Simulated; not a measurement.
Clean, relaxed (010) surface of TiAl2, space group Cmmm (No. 65) (top face towards +c; atoms held fixed, by place in the list: 1, 2, 3, 4, 5, 6):

```yaml
crystal:
  lattice:
    - [3.93327, 0.00000, 0.00000]
    - [0.00000, 4.00775, 0.00000]
    - [0.00000, 0.00000, 27.25392]
  atoms:
    - { symbol: Al, position: [0.50000, 0.00000, 0.31188] }
    - { symbol: Al, position: [0.00000, 0.50000, 0.31188] }
    - { symbol: Ti, position: [0.00000, 0.00000, 0.38143] }
    - { symbol: Al, position: [0.50000, 0.50000, 0.38896] }
    - { symbol: Al, position: [0.00000, 0.50000, 0.45770] }
    - { symbol: Ti, position: [0.50000, 0.00000, 0.46522] }
    - { symbol: Al, position: [0.00000, 0.00000, 0.53534] }
    - { symbol: Al, position: [0.50000, 0.50000, 0.53518] }
    - { symbol: Ti, position: [0.50000, 0.00000, 0.60600] }
    - { symbol: Al, position: [0.00000, 0.50000, 0.61364] }
    - { symbol: Al, position: [0.50000, 0.50000, 0.68351] }
    - { symbol: Ti, position: [0.00000, 0.00000, 0.68422] }
```

These are results of DFT PBE, scalar-relativistic, plane waves, PAW, not measurements. Cutoff 420 eV; k points 7×7×1 on the computed 12-atom cell (Γ-centred); Gaussian smearing, width 0.10 eV; no spin polarisation. The cell repeats along c with a dipole correction in the vacuum.

OH is adsorbed on the top face, one adsorbate per 15.8 Å², and relaxed from 3 starting sites (fractions of a and b). The adsorption energy is E(slab + adsorbate) − E(slab) − E(free adsorbate, spin-polarised where open-shell). Heights count from the highest slab atom after relaxation. Δφ is the top face's. Δp counts per cell along +c. Bonded neighbours lie within 1.25 times the sum of covalent radii (1.35 for H) and, on that scale, within 12 % of the closest. With the adsorbate the cell is lengthened along c to keep the vacuum.

```json
{"start": "top (Ti) at (0.00, 0.00)", "ends at": "(0.00, 0.04), 1 bonded neighbour (Ti)", "E_ads (eV)": "-4.34", "height (Å)": "1.81", "shortest contact": "O–Ti 1.82 Å", "Δφ (eV)": "-0.21", "Δp (e·Å)": "+0.022", "whole?": "yes"}
{"start": "bridge (Ti-Al) at (0.25, 0.75)", "ends at": "(0.31, 0.75), 1 bonded neighbour (Ti)", "E_ads (eV)": "-4.12", "height (Å)": "1.40", "shortest contact": "O–Al 1.99 Å", "Δφ (eV)": "-1.13", "Δp (e·Å)": "+0.099", "whole?": "yes"}
{"start": "top (Al) at (0.50, 0.50)", "ends at": "(0.69, 0.25), 1 bonded neighbour (Ti)", "E_ads (eV)": "-4.12", "height (Å)": "1.40", "shortest contact": "O–Al 1.99 Å", "Δφ (eV)": "-1.16", "Δp (e·Å)": "+0.102", "whole?": "yes"}
```

Among the sites tried, the lowest end comes from the top (Ti) at (0.00, 0.00) start; other sites may lie lower.

Each end is the local minimum or symmetric point that its start leads to.

Spin polarisation was left out, and a magnetic state may lie lower.

Cost: 4 runs of about 45 core-minutes in all, on Intel Xeon Platinum 8375C (Ice Lake) (shared hosts).